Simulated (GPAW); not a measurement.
TaNbW: band structure with LDA

The system is TaNbW.

```
CELL_PARAMETERS angstrom
0.00000 2.33712 6.88074
1.61582 0.00000 6.88074
1.61582 2.33712 0.00000
ATOMIC_POSITIONS crystal
W 0.33239 0.33239 0.66761
Ta 0.67106 0.67106 0.32894
Nb 0.99656 0.99656 0.00344
```

The cell comes from a database or a generator and needn't be the stable form of this composition.

```
Program             : GPAW 26.7.0
Task                : band structure
Functional          : LDA
Potentials or basis : the program's PAW data sets (release 1.2.1) made for this functional
Cutoff              : 600 eV
Basis               : pw
k mesh              : 7 × 7 × 7
Occupations         : fermi-dirac, width 0.05 eV
Spin                : no spin polarisation
Maxiter             : 150
Band path           : GYTZGXA1Y,TX1,XAZ,LG
Band points         : 100
```

```json
{
  "Pressure": "-11.5 GPa",
  "Largest force": "0.160 eV/Å",
  "Band gap along the path": "none (metal or under the smearing width)"
}
```

Forces in eV/Å, atoms in the order of the input:
```
W    0.000  0.000  0.160
Ta   0.000  0.000 -0.102
Nb   0.000  0.000 -0.058
```

Stress tensor (GPa, compression positive):
```
-11.42   0.00   0.00
  0.00 -11.24   0.00
  0.00   0.00 -11.72
```

Levels at the corners of the path, in eV from the Fermi level:
```tsv
point	band 16	band 17	band 18	band 19	band 20	band 21	band 22	band 23	band 24	band 25
Γ	-1.86	-0.96	-0.33	-0.03	0.00	0.34	0.48	2.45	2.78	3.06
Y	-3.15	-3.00	-2.00	1.62	2.47	2.50	2.97	3.01	3.39	4.22
T	-3.19	-1.20	-1.01	-0.65	-0.19	1.47	1.76	5.30	6.05	6.24
Z	-2.03	-0.33	-0.23	-0.04	0.04	0.69	1.87	1.93	1.98	2.71
Γ	-1.86	-0.96	-0.33	-0.03	0.00	0.34	0.48	2.45	2.78	3.06
X	-2.58	-1.59	-1.34	-1.34	-0.86	3.07	3.09	3.38	3.44	4.15
A1	-2.47	-2.18	-1.87	-0.48	-0.32	-0.21	2.83	3.24	3.80	4.27
Y	-3.15	-3.00	-2.00	1.62	2.47	2.50	2.97	3.01	3.39	4.22
T	-3.19	-1.20	-1.01	-0.65	-0.19	1.47	1.76	5.30	6.05	6.24
X1	-2.58	-1.59	-1.34	-1.34	-0.86	3.07	3.09	3.38	3.44	4.15
X	-2.58	-1.59	-1.34	-1.34	-0.86	3.07	3.09	3.38	3.44	4.15
A	-2.47	-2.18	-1.87	-0.48	-0.32	-0.21	2.83	3.24	3.80	4.27
Z	-2.03	-0.33	-0.23	-0.04	0.04	0.69	1.87	1.93	1.98	2.71
L	-2.18	-1.79	-1.54	-0.18	-0.02	1.94	2.52	3.09	3.33	4.08
Γ	-1.86	-0.96	-0.33	-0.03	0.00	0.34	0.48	2.45	2.78	3.06
```

Run time: 11 min on 1 thread of Intel(R) Xeon(R) Platinum 8259CL CPU @ 2.50GHz (Skylake/Cascade Lake) (shared host), peak memory 0.69 GiB.

Caveat: spin-orbit coupling is left out, which moves the levels of the heavy elements; the program warned that so skewed a cell can give wrong results.
